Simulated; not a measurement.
## PdRh under changes of volume

One of the cells (14.811 Å³/atom); the others are scaled copies at fixed shape and fractional positions:

```
Pd Rh
1.0
     1.37921    0.79629    4.49525
    -1.37921    0.79629    4.49525
     0.00000   -1.59258    4.49525
Pd Rh
1 1
Direct
  0.00000 0.00000 0.00000
  0.50000 0.50000 0.50000
```

The cell comes from a database or a generator and needn't be the stable form of this composition.

```yaml
Program: an electronic-structure code
Functional: LDA
Potentials_or_basis: all-electron LAPW, scalar-relativistic
Cutoff: 265 eV (chosen from the basis error)
Basis_error_allowed: 0.001 eV/atom
k_mesh: 11 × 11 × 11
Occupations: fermi-dirac, width 0.05 eV
Spin: no spin polarisation
```

| volume (Å³/atom) | energy over the lowest point (meV/atom) | pressure (GPa) |
| --- | --- | --- |
| 13.922 | 0.00 | -4.4 |
| 14.218 | 12.90 | -9.3 |
| 14.515 | 34.29 | -13.6 |
| 14.811 | 63.07 | -17.3 |
| 15.107 | 98.30 | -20.5 |
| 15.403 | 139.12 | -23.3 |
| 15.699 | ? | ? |

What does the run at 15.699 Å³/atom give?

Energy over the lowest point 184.79 meV/atom; pressure -25.8 GPa.

Worked out: A Birch-Murnaghan fit of order 3 (a polynomial in V^(-2/3)) to the other rows has its minimum at 13.68 Å³/atom, just outside them, with B0 = V·E''(V) = 270 GPa and B' = 5.2 at fixed shape and positions, which overstates the stiffness. It gives 184.85 meV/atom at 15.699 Å³/atom, against the run's 184.79, and -dE/dV = -26.0 GPa, against -25.8.

Energies are extrapolated to zero smearing.

Time and hardware: 7 timed runs behind this (LDA single point; inputs of 2 atoms) took 91 to 98 s of wall time each (median 96 s), on one thread of Arm Neoverse N1. Launch command: `dft run input.yaml --threads 1 --pin off --max-ram 3072MiB --backend cpu --events-out ev --progress --plain --runs-dir out`. The hosts were shared, so the times are rough. The program was a development build.
